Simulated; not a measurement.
**BAs: ideal fracture toughness from elastic constants and surface energies**

Plane-wave DFT with scalar-relativistic PAW potentials. The crystal relaxes under PBE to F-43m with a = 4.809 Å, 13.90 Å³/atom. No spin polarisation.

Elastic constants with relaxed ions (LDA, cell F-43m with a = 4.732 Å, 420 eV, 10×10×10 k points) give Hill averages B = 147 GPa, G = 134 GPa, E = 309 GPa and ν = 0.150. Slabs with like faces (PBEsol) give, in J/m²:
| face, outer plane | planes | as cut | relaxed |
| --- | --- | --- | --- |
| (110) BAs | 7 | 2.51 | 1.70 |

Q: Estimate the Griffith toughness for cleavage on the cheapest of these faces, and the stress that breaks a crystal with an inner crack of half-length 1 μm.

A: The cheapest face computed is (110) BAs, γ = 1.70 J/m². A crack makes two faces, so G_c = 2γ = 3.39 J/m². In plane strain K_Ic = √(2γE/(1 − ν²)) = 1.03 MPa √m (1.26 with the unrelaxed γ). With σ_f = K_Ic/√(πa) and a = 1 μm the crystal breaks at 584 MPa. The estimate takes isotropic averages for a single crystal and only the faces computed, and it counts no plastic work. Zener's ratio is 1.46, so the isotropic E is rough for this face. Pugh's ratio G/B = 0.91 is above 0.65, on the brittle side, where Griffith's value is a fair lower bound.

Run times: 6 of the runs behind this (inputs of 2 to 14 atoms) took 1.2 s to 6.4 min of wall time each (median 33 s), on 1 to 4 threads of various AMD EPYC, Arm Neoverse and Intel Xeon processors. The hosts were shared, so the times are rough. The program was a development build.
